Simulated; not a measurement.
input.yaml

```yaml
crystal:
  lattice:
    - [2.9193980238, 0.0, 0.0]
    - [-1.4596990119, 2.5282728524, 0.0]
    - [0.0, 0.0, 4.713]
  atoms:
    - { symbol: Ti, position: [0.6666666667, 0.3333333333, 0.27874] }
    - { symbol: Ti, position: [0.3333333333, 0.6666666667, 0.72126] }
    - { symbol: O, position: [0.0, 0.0, 0.0] }
basis:
  ecutwfc: 420
kpoints:
  mp_grid: { grid: [18, 18, 10] }
hamiltonian:
  xc: pbe
  hubbard: { sites: [{ species: Ti, l: d, u_eff: 4.0 }] }
scf:
  occupations: { method: gaussian, width: 0.1 }
output:
  forces: true
  stress: true
  eigenvalues: true
  write_density: true
  write_potential: true
  elf: true
  volumetric_format: npy
relax:
  adjacent_minimum: "off"
  f_tol: 0.01
  max_steps: 40
```

Command:
```bash
dft run input.yaml --threads 1 --pin off --max-ram 2560MiB --backend cpu --events-out ev --progress --plain --runs-dir out
```

Theory: DFT PBE+U, scalar-relativistic, plane waves, PAW.

Abridged output:

```
Warning: output.stress: scf.convergence.dr2_threshold = 1e-7 eV (the SCF's general default) is looser than the 3e-10 eV advised for a printed stress (1e-10 eV for each atom of the cell: 3). ...
Ti: projections on atomic orbitals take those of the free atom [Ne] 3s2 3p6 3d2 4s2, of charge +0.00 (hamiltonian.pseudopotentials.projection_atoms); the dataset's partial waves leave at most 4.1e-7 of an orbital's norm unspanned inside its sphere
O: projections on atomic orbitals take those of the free atom [He] 2s2 2p4, of charge +0.00 (hamiltonian.pseudopotentials.projection_atoms); the dataset's partial waves leave at most 1.9e-8 of an orbital's norm unspanned inside its sphere
Pseudopotentials: kind: paw
Pseudopotential: Ti, paw, valence charge 12, recommended cutoff 420 eV (normal)
Pseudopotential: O, paw, valence charge 6, recommended cutoff 420 eV (normal)
Functional definition: PBE
Crystal: 3 atoms, lattice volume = 34.787 Å³
Basis set: ecut = 420 eV, 687 PW (Γ), exchange–correlation on 40×40×64 points (8 copies of the dense FFT grid, shifted against one another)
Bands: 19, of which v1, the nominal top of the filled ones, is band 15 counted from 1 (14 counted from 0)
Symmetry: 12 space group operations
Space group: P-3m1 (ITA 164), of the structure as read, at distance tolerance 3.3e-5 Å
k-points: 330 of 3240
Initial density: superposition of atomic densities (chi_scale 0.1, normalization cell, long waves of neutral atoms under a Hubbard term (reshape's long-wave potential 0.13 eV rms, cloud 2.26 Å wide))
Initial wavefunctions: pseudopotential atomic-orbital guess
Functional: x = pbe(κ = 0.804, μ = 0.21951497), c = pbe(β = 0.06672455)
SCF iter   1: F=—  HF=-5564.687968 eV  |F-HF|=—  |Δ(HF+E_count)|=         —  Δρ=1.47e-1  dr2=1.65e1  ethr=3.10e-3  ⟨swp⟩=4.3  Hψ=24039  notcnv=0
SCF iter   2: F=—  HF=-5562.620779 eV  |F-HF|=—  |Δ(HF+E_count)|=    2.07e0  Δρ=6.11e-2  dr2=3.95e0  ethr=3.10e-3  ⟨swp⟩=2.7  Hψ=12952  notcnv=0
SCF iter   3: F=—  HF=-5561.483511 eV  |F-HF|=—  |Δ(HF+E_count)|=    1.14e0  Δρ=3.05e-2  dr2=2.48e-1  ethr=3.10e-3  ⟨swp⟩=3.7  Hψ=16322  notcnv=0
SCF iter   4: F=—  HF=-5561.429437 eV  |F-HF|=—  |Δ(HF+E_count)|=   5.41e-2  Δρ=9.64e-3  dr2=2.07e-2  ethr=8.26e-4  ⟨swp⟩=2.6  Hψ=13545  notcnv=0
SCF iter   5: F=—  HF=-5561.442091 eV  |F-HF|=—  |Δ(HF+E_count)|=   1.27e-2  Δρ=3.58e-3  dr2=1.85e-3  ethr=6.91e-5  ⟨swp⟩=2.6  Hψ=10898  notcnv=0
SCF iter   6: F=—  HF=-5561.446214 eV  |F-HF|=—  |Δ(HF+E_count)|=   4.12e-3  Δρ=1.55e-3  dr2=6.06e-4  ethr=6.18e-6  ⟨swp⟩=2.0  Hψ=10687  notcnv=0
SCF iter   7: F=—  HF=-5561.446744 eV  |F-HF|=—  |Δ(HF+E_count)|=   5.30e-4  Δρ=4.03e-4  dr2=2.25e-5  ethr=2.02e-6  ⟨swp⟩=2.0  Hψ=10477  notcnv=0
SCF iter   8: F=-5561.446807 eV  HF=-5561.446806 eV  |F-HF|=1.34e-6  |Δ(HF+E_count)|=   6.13e-5  Δρ=7.90e-5  dr2=1.22e-6  ethr=8.33e-9  ⟨swp⟩=12.8  Hψ=59205  notcnv=0
SCF 1 converged in 8 iterations: F = -5561.446807 eV  dr2 = 1.22e-6
relax step   1: F+E_penalty+E_count = -5561.44680709 eV  Δ(F+E_penalty+E_count) = +0.000e0 eV  max|allowed force component| = 9.511e-1 eV/Å  Δτ_max = 0.0000 Å  (8 SCF iters, dr2 threshold 2.50e-6 eV, accepted)
Initial density: handed on by an earlier stage of this run
Initial wavefunctions: those handed on with the density
SCF iter   1: F=—  HF=-5561.495868 eV  |F-HF|=—  |Δ(HF+E_count)|=         —  Δρ=7.90e-3  dr2=4.42e-2  ethr=1.48e-4  ⟨swp⟩=1.0  Hψ=25489  notcnv=0
SCF iter   2: F=—  HF=-5561.491110 eV  |F-HF|=—  |Δ(HF+E_count)|=   4.76e-3  Δρ=7.81e-3  dr2=2.73e-2  ethr=1.47e-4  ⟨swp⟩=2.0  Hψ=10952  notcnv=0
SCF iter   3: F=—  HF=-5561.485146 eV  |F-HF|=—  |Δ(HF+E_count)|=   5.96e-3  Δρ=2.55e-3  dr2=1.13e-3  ethr=9.09e-5  ⟨swp⟩=2.1  Hψ=10270  notcnv=0
SCF iter   4: F=—  HF=-5561.485152 eV  |F-HF|=—  |Δ(HF+E_count)|=   6.76e-6  Δρ=1.07e-3  dr2=1.44e-4  ethr=3.77e-6  ⟨swp⟩=2.0  Hψ=8252  notcnv=0
SCF iter   5: F=—  HF=-5561.485255 eV  |F-HF|=—  |Δ(HF+E_count)|=   1.02e-4  Δρ=2.05e-4  dr2=6.19e-6  ethr=4.80e-7  ⟨swp⟩=3.0  Hψ=11303  notcnv=0
SCF iter   6: F=-5561.485273 eV  HF=-5561.485271 eV  |F-HF|=1.33e-6  |Δ(HF+E_count)|=   1.66e-5  Δρ=7.87e-5  dr2=1.08e-6  ethr=2.06e-8  ⟨swp⟩=9.4  Hψ=49273  notcnv=0
SCF 2 converged in 6 iterations: F = -5561.485273 eV  dr2 = 1.08e-6
  Residual-converged pass: ⟨swp⟩=1.0  Hψ=7607  notcnv=0  max |occ|·‖R‖ = 7.1e-9 eV (tolerance 1.0e-8 eV) dr2=1.08e-6  dr2_onsite=2.08e-6  max |Δocc| = 5.1e-10
relax step   2: F+E_penalty+E_count = -5561.48527277 eV  Δ(F+E_penalty+E_count) = -3.847e-2 eV  max|allowed force component| = 1.087e-1 eV/Å  Δτ_max = 0.0371 Å  (6 SCF iters, dr2 threshold 5.65e-5 eV, accepted)
SCF iter   1: F=—  HF=-5561.486047 eV  |F-HF|=—  |Δ(HF+E_count)|=         —  Δρ=1.05e-3  dr2=8.23e-4  ethr=2.54e-5  ⟨swp⟩=2.1  Hψ=12819  notcnv=0
SCF iter   2: F=—  HF=-5561.485964 eV  |F-HF|=—  |Δ(HF+E_count)|=   8.28e-5  Δρ=1.06e-3  dr2=4.99e-4  ethr=2.74e-6  ⟨swp⟩=2.0  Hψ=10555  notcnv=0
SCF iter   3: F=—  HF=-5561.485857 eV  |F-HF|=—  |Δ(HF+E_count)|=   1.07e-4  Δρ=3.51e-4  dr2=2.36e-5  ethr=1.66e-6  ⟨swp⟩=2.0  Hψ=8576  notcnv=0
SCF iter   4: F=—  HF=-5561.485860 eV  |F-HF|=—  |Δ(HF+E_count)|=   2.59e-6  Δρ=1.50e-4  dr2=3.61e-6  ethr=7.86e-8  ⟨swp⟩=2.0  Hψ=8454  notcnv=0
SCF iter   5: F=-5561.485864 eV  HF=-5561.485864 eV  |F-HF|=4.45e-7  |Δ(HF+E_count)|=   4.04e-6  Δρ=3.49e-5  dr2=2.01e-7  ethr=2.46e-9  ⟨swp⟩=9.3  Hψ=45819  notcnv=0
SCF 3 converged in 5 iterations: F = -5561.485864 eV  dr2 = 2.01e-7
  Residual-converged pass: ⟨swp⟩=1.0  Hψ=7596  notcnv=0  max |occ|·‖R‖ = 7.1e-9 eV (tolerance 1.0e-8 eV) dr2=2.01e-7  dr2_onsite=6.01e-7  max |Δocc| = 1.7e-9
relax step   3: F+E_penalty+E_count = -5561.48586444 eV  Δ(F+E_penalty+E_count) = -5.917e-4 eV  max|allowed force component| = 1.040e-2 eV/Å  Δτ_max = 0.0049 Å  (5 SCF iters, dr2 threshold 7.38e-7 eV, accepted)
SCF iter   1: F=—  HF=-5561.485872 eV  |F-HF|=—  |Δ(HF+E_count)|=         —  Δρ=1.48e-4  dr2=1.35e-5  ethr=4.51e-7  ⟨swp⟩=2.0  Hψ=12696  notcnv=0
SCF iter   2: F=—  HF=-5561.485872 eV  |F-HF|=—  |Δ(HF+E_count)|=   3.87e-8  Δρ=1.45e-4  dr2=8.80e-6  ethr=4.50e-8  ⟨swp⟩=2.0  Hψ=10620  notcnv=0
SCF iter   3: F=—  HF=-5561.485871 eV  |F-HF|=—  |Δ(HF+E_count)|=   1.63e-6  Δρ=5.82e-5  dr2=6.53e-7  ethr=2.93e-8  ⟨swp⟩=2.0  Hψ=8583  notcnv=0
SCF iter   4: F=—  HF=-5561.485871 eV  |F-HF|=—  |Δ(HF+E_count)|=   4.75e-7  Δρ=3.06e-5  dr2=2.23e-7  ethr=2.18e-9  ⟨swp⟩=2.0  Hψ=8669  notcnv=0
SCF iter   5: F=-5561.485872 eV  HF=-5561.485871 eV  |F-HF|=1.35e-8  |Δ(HF+E_count)|=   2.06e-7  Δρ=7.29e-6  dr2=7.18e-9  ethr=3.33e-10  ⟨swp⟩=8.6  Hψ=38905  notcnv=0
SCF 4 converged in 5 iterations: F = -5561.485872 eV  dr2 = 7.18e-9
relax step   4: F+E_penalty+E_count = -5561.48587151 eV  Δ(F+E_penalty+E_count) = -7.067e-6 eV  max|allowed force component| = 1.061e-3 eV/Å  Δτ_max = 0.0006 Å  (5 SCF iters, accepted)
SCF converged after 5 iterations
Free energy (F): -5561.485872 eV
Harris-Foulkes:  -5561.485871 eV  (|F-HF|=1.35e-8)
Internal energy: -5561.480351 eV  (E = F + TS)
E sigma→0 (E₀):  -5561.483111 eV
Entropy (-TS):   -0.005521 eV (-1.840 meV/atom)
Fermi energy:    16.763960 eV
--- Per-component energies (eV) ---
  E_band       = -235.504066
  E_kinetic    = 726.820402
  E_local      = -1686.187350  (includes V_loc(G=0)·N_el)
  E_nonlocal   = 61.618458
  E_hartree    = 688.131925
  E_xc         = -272.020122
  E_vxc        = -342.619054  (∫ρ·V_xc dr)
  E_hubbard    = 8.041376  (on-site DFT+U / exact-exchange correction)
  E_vhub       = 4.719455  (the Hubbard potential's part of the band-sum identity)
  E_paw        = -2252.642317  (= ΣΔE_a)
  E_vpaw       = -376.123695  (= ΣTr[D̂ρ^β])
  E_aug_tail   = 0.002650  (compensation charges beyond the density's cutoff)
  E_ewald      = -2835.245373
  E_smearing   = -0.005521  (= −TS)
--- Forces (eV/Å), atoms counted from 1 ---
  atom   1  Ti     0.00000000     0.00000000     0.00106060
  atom   2  Ti     0.00000000     0.00000000    -0.00106060
  atom   3  O      0.00000000     0.00000000     0.00000000
--- Stress (GPa, compression-positive) ---
       16.496638       0.000000       0.000000
        0.000000      16.496638       0.000000
        0.000000       0.000000      19.976667
  P = ⅓ Tr σ = 17.6566 GPa (176.566 kbar)
--- Band table (eV; the first three rows and the last of 330) ---
  k-point 0: bands = ["-41.2771", "-41.1125", "-17.9535", "-17.2431", "-17.2431", "-17.1423", "-17.1423", "-17.1123", "-4.8717", "8.5929", "10.3894", "10.3894", "12.4361", "16.2973", "16.7465", "17.3278", "17.3278", "17.9386", "17.9386"]
  k-point 1: bands = ["-41.2741", "-41.1160", "-17.9344", "-17.2416", "-17.2416", "-17.1438", "-17.1438", "-17.1339", "-4.8649", "8.5359", "10.3828", "10.3828", "12.5707", "16.1097", "16.9353", "17.3022", "17.3022", "17.9165", "17.9165"]
  k-point 2: bands = ["-41.2653", "-41.1261", "-17.8789", "-17.2375", "-17.2375", "-17.1957", "-17.1479", "-17.1479", "-4.8469", "8.3982", "10.3661", "10.3661", "12.9352", "15.8012", "17.2059", "17.2059", "17.2367", "18.0250", "18.0250"]
  k-point 329: bands = ["-41.1003", "-41.1003", "-17.7105", "-17.7105", "-17.6117", "-17.5819", "-17.2251", "-17.2251", "-4.2280", "8.7281", "8.7281", "9.4647", "15.5634", "15.9030", "15.9030", "17.9710", "17.9710", "18.3586", "19.6245"]
Occupation matrices written to <dir>
--- Relaxed structure (4 steps of the walk, 4 accepted, 0 SCFs on fresh bases) ---
  F+E_penalty+E_count = -5561.48587151 eV   max|allowed force component| = 1.061e-3 eV/Å
  atoms:
    - { symbol: Ti, position: [0.66666666, 0.33333333, 0.26970727] }
    - { symbol: Ti, position: [0.33333333, 0.66666666, 0.73029272] }
    - { symbol: O, position: [0.0, 0.0, 0.0] }
```

The relaxation met its thresholds.

Time: 37 s on 1 thread of Intel(R) Xeon(R) 6975P-C (Granite Rapids), with other jobs on the host, peak memory 0.67 GiB.

Spin polarisation was left out, and a magnetic state may lie lower.